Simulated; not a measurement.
Zr2CN:

```
Zr N C
1.0
     1.64498    0.94973    5.37262
    -1.64498    0.94973    5.37262
     0.00000   -1.89946    5.37262
Zr N C
2 1 1
Direct
  0.25093 0.25093 0.25093
  0.74907 0.74907 0.74907
  0.50000 0.50000 0.50000
  0.00000 0.00000 0.00000
```

The cell comes from a database or a generator and needn't be the stable form of this composition.

Program: an electronic-structure code. Alike in all runs: task band structure; potentials or basis built-in PAW; cell as given; k mesh 9 × 9 × 9; cutoff (eV) 420; smearing fermi-dirac 0.05 eV.

Q: Order these runs on this cell by their pressure, lowest first.
A. level PBEsol+U; spin off; U Zr d U = 5 eV; hubbard projectors ortho-atomic (the default); double counting fll (the default)
B. level PBEsol+U; spin off; U Zr d U = 6 eV; hubbard projectors ortho-atomic (the default); double counting fll (the default)
C. level PBEsol+U; spin off; U Zr d U = 8 eV; hubbard projectors ortho-atomic (the default); double counting fll (the default)
D. level LDA; spin off
E. level PBEsol; spin SOC, no magnetisation

A: D (-10.3 GPa), E (-5.9 GPa), A (0.6 GPa), B (2.1 GPa), C (5.4 GPa).

Caveats: the PAW data sets come from PBE, with cores solved anew for the run's functional, which leaves a small shift of forces and pressure; U without spin polarisation on a metal has little footing (some runs).

Not every run made on this cell is shown here.

Wall-clock times with 4 atoms in the input: PBEsol+U band structure (3 runs), 3.9 to 4.1 s each on 2 threads of Intel Xeon 6975P-C (Granite Rapids); LDA band structure, 6.3 s on 2 threads of Intel Xeon Platinum 8259CL (Skylake/Cascade Lake); PBEsol band structure with spin-orbit coupling, 14 s on 2 threads of AMD EPYC 9R45 (Zen 5). This isn't a like-for-like benchmark. The hosts were shared, and the program was a development build.
